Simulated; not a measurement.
# SnS2: the cost of one run

Method: DFT PBE+D3(BJ), scalar-relativistic, plane waves, PAW.

21 further runs of the same task are left out: 21 set aside as unsound or not needed.

## 1. The starting structure

The structure is trigonal, space group P-3m1 (No. 164). The conventional cell has a = 3.518 Å, b = 3.518 Å, c = 31.916 Å, α = 90.00°, β = 90.00°, γ = 120.00°. Around S (site symmetry 3m) lie 3 Sn at 2.45 Å. Sn (site symmetry -3m) has 6 S at 2.45 Å as nearest neighbours.

Coordinates:

```
CELL_PARAMETERS angstrom
3.51800 0.00000 0.00000
-1.75900 3.04668 0.00000
0.00000 0.00000 31.91554
ATOMIC_POSITIONS crystal
S 0.00000 0.00000 0.45714
Sn 0.33333 0.66667 0.50001
S 0.66667 0.33333 0.54289
```

This is the geometry of the first run shown, built on a cell relaxed beforehand with the same method.

## 2. The scan

Atoms count from 1 in the order of the input.

The lattice constant and the thickness of a sheet are varied, nothing relaxed.

The axes are (1) lattice constant a of the sheet (both vectors scaled alike): 7 values from 3.445 to 3.885 Å; (2) thickness: height of S3 above S1, all heights scaled alike: 7 values from 2.737 to 3.200 Å.

Nothing else is relaxed. Points are written as (first, second).

## 3. The run at (3.518 Å, 2.737 Å)

Along c the cell is not periodic, so the sheet has no images above or below.

input.yaml

```yaml
crystal:
  lattice:
    - [3.518, 0.0, 0.0]
    - [-1.759, 3.0466773705, 0.0]
    - [0.0, 0.0, 31.9155374534]
  atoms:
    - { symbol: S, position: [0.0, 0.0, 0.4571355553] }
    - { symbol: Sn, position: [0.3333333333, 0.6666666667, 0.5000146772] }
    - { symbol: S, position: [0.6666666667, 0.3333333333, 0.5428931586] }
  periodic: [true, true, false]
basis:
  ecutwfc: 420
kpoints:
  mp_grid: { grid: [9, 9, 1] }
hamiltonian:
  xc: pbe
  dispersion: d3bj
scf:
  occupations: { method: gaussian, width: 0.02 }
output:
  forces: true
  stress: true
  eigenvalues: true
```

On the command line:

```bash
$ dft run input.yaml --threads 1 --pin off --max-ram 3072MiB --backend cpu --events-out ev --progress --plain --runs-dir out
```

What time and memory should one allow on 1 thread of Intel Xeon Platinum 8488C (Sapphire Rapids), shared host?

About 4.2 s, with a peak of 0.61 GiB.
